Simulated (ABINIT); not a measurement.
**HfSeS in ABINIT: the effect of functional**

The system is HfSeS.

```xyz
3
Lattice="3.7020 0.0000 0.0000 -1.8510 3.2061 0.0000 0.0000 0.0000 6.2832" Properties=species:S:1:pos:R:3 pbc="T T T"
Hf    0.0000    0.0000    6.2085
Se    0.0000    2.1374    1.5236
S     1.8510    1.0687    4.8342
```

The cell comes from a database or a generator and needn't be the stable form of this composition.

Alike in all runs:

- Program: ABINIT 10.8.3 (patched build)
- Task: band structure
- k mesh: 8 × 8 × 5
- Occupations: fermi-dirac, width 0.05 eV
- Spin: no spin polarisation

```csv
functional,potentials or basis,cutoff,gap on the mesh (eV),pressure (GPa),largest force (eV/Å)
LDA,JTH PAW LDA v2.0,544 eV,0.68,-4.1,0.27
PBEsol,JTH PAW PBE v2.0,544 eV,0.74,-1.6,0.07
r2SCAN,JTH PAW PBE v2.0,653 eV,?,?,?
```

What does the run with functional r2SCAN give?

gap on the mesh 1.15 eV; pressure 0.4 GPa; largest force 0.05 eV/Å.

Caveats: spin-orbit coupling is left out, which moves the levels of the heavy elements; the PAW data sets were made with another functional, which shifts forces and pressure a little (some runs); this functional lacks dispersion, which binds the layers, so the pressure and a relaxed spacing across them are unreliable (some runs).

Wall time of the runs with 3 atoms in the input: LDA band structure, 2 min; PBEsol band structure, 2.1 min; r2SCAN band structure, 8.5 min. They ran on one thread of Arm Neoverse V2. Launch command: `abinit run.abi > log 2>&1`. The times give a sense of scale, and aren't a controlled comparison. The hosts were shared with other jobs, which can slow a run.
